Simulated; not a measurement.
The system is ZrO2.

```
CELL_PARAMETERS angstrom
5.26000 0.00000 0.00000
0.00000 5.06800 0.00000
0.00000 0.00000 5.07700
ATOMIC_POSITIONS crystal
Zr 0.53000 0.73300 0.25000
Zr 0.47000 0.26700 0.75000
Zr 0.03000 0.26700 0.25000
Zr 0.97000 0.73300 0.75000
O 0.72900 0.46300 0.50000
O 0.27100 0.53700 0.00000
O 0.22900 0.53700 0.50000
O 0.77100 0.46300 0.00000
O 0.86100 0.93200 0.39400
O 0.13900 0.06800 0.89400
O 0.36100 0.06800 0.39400
O 0.63900 0.93200 0.89400
```

Measurements of this composition are mostly on another form, of space group No. 14.

Base run:

- Program: an electronic-structure code
- Functional: revPBE
- Potentials or basis: built-in PAW
- Cutoff: 420 eV (not typed: the program's choice for these potentials)
- k mesh: 4 × 4 × 4
- Occupations: fermi-dirac, width 0.05 eV
- Spin: no spin polarisation

Its results: band gap on the k mesh 3.91 eV, indirect (least direct gap 4.04 eV); pressure 9.5 GPa; largest force 0.245 eV/Å.

After a change of settings the same cell gave: band gap on the k mesh 3.92 eV, indirect (least direct gap 4.05 eV); pressure 12.9 GPa; largest force 0.263 eV/Å. Which change was it?
A. functional from revPBE to PBE; k mesh from 4 × 4 × 4 to 5 × 5 × 5
B. functional from revPBE to BLYP
C. functional from revPBE to r2SCAN; cutoff from 420 eV (not typed: the program's choice for these potentials) to 500 eV (not typed: the program's choice for these potentials)
D. functional from revPBE to PBE; cutoff from 420 eV (not typed: the program's choice for these potentials) to 250 eV; k mesh from 4 × 4 × 4 to 5 × 5 × 5

B.

Caveats: the PAW data sets come from PBE, with cores solved anew for the run's functional, which leaves a small shift of forces and pressure.

Wall time of the runs with 12 atoms in the input: PBE single point (2 runs), 2.8 to 23 s each; BLYP band structure, 28 s; PBE band structure, 32 s; revPBE band structure, 43 s; r2SCAN band structure, 47 s. They ran on 4 threads of Arm Neoverse V2. Launch command: `dft run input.yaml --threads 4 --pin off --max-ram 11264MiB --backend cpu --events-out ev --progress --plain --runs-dir out`. The times give a sense of scale, and aren't a controlled comparison. The hosts were shared, and the program was a development build.
